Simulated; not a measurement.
**Sr₂HN: a line through a two-coordinate scan**

An exercise on one series of results from a longer session: the logs are not shown, and one member is left open.

Method: DFT LDA, scalar-relativistic, plane waves, PAW.

1 further run of the same task is left out (set aside as unsound or not needed).

## The system as given

Symmetry: R-3m, No. 166, trigonal system. Conventional cell: a = 3.721 Å, b = 3.721 Å, c = 18.468 Å, α = 90.00°, β = 90.00°, γ = 120.00°. Around Sr (site symmetry 3m) lie 3 N at 2.54 Å and 3 H at 2.76 Å. H (site symmetry -3m) has 6 Sr at 2.76 Å as nearest neighbours. N (site symmetry -3m) is surrounded by 6 Sr at 2.54 Å.

Structure file:

```cif
data_structure
_symmetry_space_group_name_H-M 'R-3m:H'
_symmetry_Int_Tables_number 166
_cell_length_a 3.7214
_cell_length_b 3.7214
_cell_length_c 18.4679
_cell_angle_alpha 90.000
_cell_angle_beta 90.000
_cell_angle_gamma 120.000
_cell_volume 221.50
loop_
_atom_site_label
_atom_site_type_symbol
_atom_site_symmetry_multiplicity
_atom_site_Wyckoff_symbol
_atom_site_fract_x
_atom_site_fract_y
_atom_site_fract_z
_atom_site_occupancy
Sr1 Sr 6 c 0.00000 0.00000 0.76042 1
H1 H 3 a 0.00000 0.00000 0.00000 1
N1 N 3 b 0.66667 0.33333 0.83333 1
```

It goes back to an entry of the Materials Project, which need not be the stable form.

This cell was relaxed beforehand with the same method: volume 18.46 Å³/atom, gap on the mesh 1.82 eV.

## The scan

The energy is mapped over two homogeneous strains (x along [1 0 0], y along [1 2 0], z along [0 0 1] of the conventional cell).

First coordinate, strain +e along x and -e along y: 5 values from −15.0 %. Second coordinate, strain +e along z and -e/2 along x and y: 5 values from −15.0 %.

Nothing else is relaxed (fractional coordinates fixed). Energies count from the relaxed crystal. Points are written as (first, second).

Set-up of the first run:

Contents of input.yaml:

```yaml
crystal:
  lattice:
    - [1.4420516155, 1.1548536194, 7.0793466188]
    - [-1.4420516155, 1.1548536194, 7.0793466188]
    - [0.0, -2.3097072388, 7.0793466188]
  atoms:
    - { symbol: Sr, position: [0.7604189839, 0.7604189839, 0.7604189839] }
    - { symbol: Sr, position: [0.2395810161, 0.2395810161, 0.2395810161] }
    - { symbol: H, position: [0.0, 0.0, 0.0] }
    - { symbol: "N", position: [0.5, 0.5, 0.5] }
basis:
  ecutwfc: 520.0
kpoints:
  mp_grid: { grid: [9, 9, 9] }
hamiltonian:
  xc: lda
scf:
  occupations: { method: gaussian, width: 0.05 }
output:
  forces: true
  stress: true
  eigenvalues: true
```

Started as:

```bash
$ dft run input.yaml --threads 1 --pin off --max-ram 2048MiB --backend cpu --events-out ev --progress --plain --runs-dir out
```

Among the steps run: Grid point (−15.0 %, 15.0 %); Grid point (−7.5 %, 15.0 %); The run at (0.0 %, 15.0 %); Grid point (7.5 %, 15.0 %); The run at (15.0 %, 15.0 %).

One table of the session follows, with a row left open; its other results are not shown here.

```
strain +e along x and -e along y (%)  energy (meV/atom)  slope (meV/atom per %)  pressure (GPa)  band gap on the k-mesh (eV)  largest force on an atom (eV/Å)
                               −15.0                504                     −46            3.32                         0.00                             0.64
                                −7.5                249                     −21            0.57                         0.15                             1.31
                                 0.0                174                       0           −0.20                         0.73                             1.37
                                 7.5                  ?                       ?               ?                            ?                                ?
                                15.0                373                      23            2.91                         0.09                             1.13
```

Q: Estimate the row for strain +e along x and -e along y (%) = 7.5 from the others.

Worked estimate for «energy (meV/atom)». A straight line through the neighbours (0.0, 174) and (15.0, 373) gives 174 + (373 − 174) × (7.5 − 0.0) / (15.0 − 0.0) = 274; a parabola fitted to 3 rows on both sides gives 215.

As computed: energy (meV/atom): 231; slope (meV/atom per %): 14; pressure (GPa): 0.54; band gap on the k-mesh (eV): 0.30; largest force on an atom (eV/Å): 1.29. In «energy (meV/atom)» the line misses by +43 and the parabola by -16.

Energies count from the relaxed crystal. Slopes come from the forces (and the stress, where the cell changes), not from differences of energies.

Limits of these values: The final runs have no spin polarisation, so no magnetic state was tried and one may lie lower.

Run times: 7 timed runs behind this (inputs of 4 atoms) needed 9.5 s to 5.9 min of wall time each (median 15 s), on one thread of Arm Neoverse V2. For example: LDA single point (5 runs), 9.5 to 15 s each; LDA cell relaxation, 63 s. The times give a sense of scale, and aren't a controlled comparison. The hosts were shared, and the program was a development build.
